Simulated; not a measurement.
Na4BeAlSi4ClO12 — ²³Na NMR of the central transition

Cell: a structure deposited in the COD whose atoms were relaxed with PBE, the cell held.

Space group I-4 (No. 82); a = 8.6400, c = 8.8730 Å.

```
site  Wyckoff  site symmetry       x       y       z
  Na       8g              1  0.1519  0.1960  0.1795
  Be       2c           -4..  0.0000  0.5000  0.2500
  Al       2d           -4..  0.5000  0.0000  0.2500
  Si       8g              1  0.0142  0.2538  0.4958
  Cl       2a           -4..  0.0000  0.0000  0.0000
 O12       8g              1  0.1509  0.1327  0.4379
 O16       8g              1  0.3476  0.0412  0.6495
 O20       8g              1  0.4185  0.1470  0.1372
```

One atom of each set is listed; the run and its k-mesh use a cell of 23 atoms with edges of 7.55, 7.55, 7.55 Å.

Computed with an electronic-structure code: DFT, PBE, plane waves and PAW, scalar-relativistic, 420 eV cutoff, Γ-centred 3×3×3 k-points, Fermi–Dirac smearing 0.02 eV.

²³Na has I = 3/2 and Q = 104.0 mb (Pyykkö 2018); at 7.05 T its Larmor frequency is ν₀ = 79.4 MHz. Only the quadrupole interaction is simulated: positions count from each site's isotropic chemical shift, and J coupling is left out, as are shift anisotropy and dipolar coupling, which fast spinning averages.

Simulated pattern of one Na site (fast magic-angle spinning, Gaussian broadening 0.07 kHz):

| offset (kHz) | height |
| --- | --- |
| -1.798 | 0 |
| -1.753 | 1 |
| -1.708 | 4 |
| -1.663 | 7 |
| -1.618 | 8 |
| -1.573 | 8 |
| -1.528 | 8 |
| -1.483 | 8 |
| -1.438 | 8 |
| -1.393 | 8 |
| -1.348 | 9 |
| -1.303 | 9 |
| -1.258 | 10 |
| -1.213 | 16 |
| -1.168 | 34 |
| -1.123 | 46 |
| -1.078 | 55 |
| -1.033 | 73 |
| -0.988 | 90 |
| -0.943 | 79 |
| -0.898 | 66 |
| -0.853 | 60 |
| -0.808 | 57 |
| -0.763 | 56 |
| -0.718 | 55 |
| -0.673 | 55 |
| -0.628 | 56 |
| -0.583 | 58 |
| -0.538 | 61 |
| -0.493 | 66 |
| -0.448 | 74 |
| -0.403 | 91 |
| -0.358 | 100 |
| -0.313 | 84 |
| -0.268 | 70 |
| -0.223 | 62 |
| -0.178 | 49 |
| -0.133 | 20 |
| -0.088 | 2 |
| -0.043 | 0 |

Question: Which |C_Q| and η does the pattern imply?

Answer: The pattern spans 1.57 kHz before broadening and its centre of gravity is at -0.692 kHz, which fixes P_Q; the places of the horns and steps fix η. That gives P_Q = 1.48 MHz, |C_Q| = 1.47 MHz and η = 0.23. The sign of C_Q can't be read from the pattern.

Timing: the run behind this (23 atoms in its input) needed 52 s of wall time on one thread of Intel Xeon Platinum 8559C (Emerald Rapids), with a peak memory of 0.77 GiB. Command: `dft run input.yaml --threads 1 --pin off --max-ram 3072MiB --backend cpu --events-out ev --progress --plain --runs-dir out`. The host was shared, and the program was a development build.
